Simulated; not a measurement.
Method: DFT PBE, scalar-relativistic, plane waves, PAW. All cells share a 420 eV cutoff and Γ-centred k meshes spaced at most about 0.3 Å⁻¹ (2π included). No spin polarisation.

All energies are static (0 K, no zero-point motion).

Two forms of Y2AlN3 were relaxed alike.

A.

```xyz
12
Lattice="5.6162 -3.1312 0.0000 5.6162 3.1312 0.0000 0.0000 0.0000 5.1178" Properties=species:S:1:pos:R:3 pbc="T T T"
Y     7.3996    1.1457    4.8837
Y     3.8328    1.1457    4.8837
Y     3.8328   -1.1457    2.3248
Y     7.3996   -1.1457    2.3248
Al    5.6162   -2.1358    5.0251
Al    5.6162    2.1358    2.4662
N     7.2870    1.1481    2.1287
N     3.9454    1.1481    2.1287
N     3.9454   -1.1481    4.6876
N     7.2870   -1.1481    4.6876
N     5.6162   -2.3634    1.7896
N     5.6162    2.3634    4.3485
```

B.

```xyz
6
Lattice="3.3149 0.0000 0.0000 -1.6575 2.8708 0.0000 0.0000 0.0000 7.9776" Properties=species:S:1:pos:R:3 pbc="T T T"
Y     0.0000    1.9139    5.4396
Y     1.6575    0.9569    2.5380
Al    0.0000    0.0000    0.0000
N     0.0000    1.9139    1.1175
N     1.6575    0.9569    6.8601
N     0.0000    0.0000    3.9888
```

Question: Which form is favoured at zero pressure, and by what margin per atom?

Answer: A is lower, by 92 meV/atom. A has Y and Al ordered on wurtzite sites, space group Cmc2_1 (No. 36), 15.0 Å³/atom and a gap of 1.87 eV on its mesh; B has Y and Al ordered on rock salt sites, space group P-3m1 (No. 164), 12.7 Å³/atom and a gap of 0.51 eV. Counting N atoms around Al and Y (those within 1.25 times the shortest such distance or 1.15 times the sum of covalent radii; a plus sign parts nearer from farther groups), A has Y 4+1, Al 4 and B has Y 6, Al 6. The lower one is the more open, so pressure narrows the difference. In A, Y is surrounded by 4 N at 2.22–2.37 Å, 1 N at 2.76 Å, 1 Al at 3.16 Å, 2 Al at 3.38–3.48 Å and 5 Y at 3.38–3.57 Å; Al is surrounded by 4 N at 1.89–1.97 Å, 2 Y at 3.16 Å, 2 Al at 3.24 Å, 1 N at 3.24 Å and 4 Y at 3.38–3.48 Å; N on a site of symmetry 1 is surrounded by 1 Al at 1.97 Å, 3 Y at 2.30–2.37 Å and 1 Y at 2.76 Å; 1 more site not described. In B, Y has 6 N at 2.38–2.40 Å and 3 Al at 3.18 Å; Al is surrounded by 6 N at 2.22 Å and 6 Y at 3.18 Å; N on a site of symmetry 3m has 3 Al at 2.22 Å and 3 Y at 2.38 Å; 1 more site not described. Origin: A, reached from a Materials Project cell; B, invented. Shaken at random and relaxed again, B came back.

Kohn–Sham gaps at this level usually fall short of measured ones. Cells without such a test can be saddle points.
